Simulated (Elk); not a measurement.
TiTe2: equation of state with LDA

The system is TiTe2.

```
Te Ti
1.0
     3.77700    0.00000    0.00000
    -1.88850    3.27098    0.00000
     0.00000    0.00000    6.49800
Te Ti
2 1
Direct
  0.33333 0.66667 0.73720
  0.66667 0.33333 0.26280
  0.00000 0.00000 0.00000
```

```json
{
 "Program": "Elk 11.2.3 (patched build)",
 "Task": "equation of state",
 "Functional": "LDA",
 "Potentials or basis": "APW+lo converged",
 "rgkmax": "10",
 "k mesh": "8 × 8 × 4",
 "Occupations": "fermi-dirac, width 0.05 eV",
 "Spin": "no spin polarisation"
}
```

- Equilibrium volume: 25.14 Å³/atom (rough: see the caveat)
- Bulk modulus at fixed shape and positions: 75 GPa (rough)

Energy against volume, from the lowest point:
```tsv
volume (Å³/atom)	energy (meV/atom)
25.154	0.00
25.689	2.65
26.225	10.06
26.760	21.69
27.295	37.14
27.830	56.02
28.365	77.91
```

All runs of the series together: 13 min on 4 threads of Arm Neoverse V2, on a shared host.

Caveat: the minimum lies near or beyond the end of the volumes run; the cell was scaled at fixed shape and fractional positions, which overstates the stiffness of a crystal with free parameters, most of all of layers and chains. The run has no spin-orbit coupling, so splittings on Te are missing.
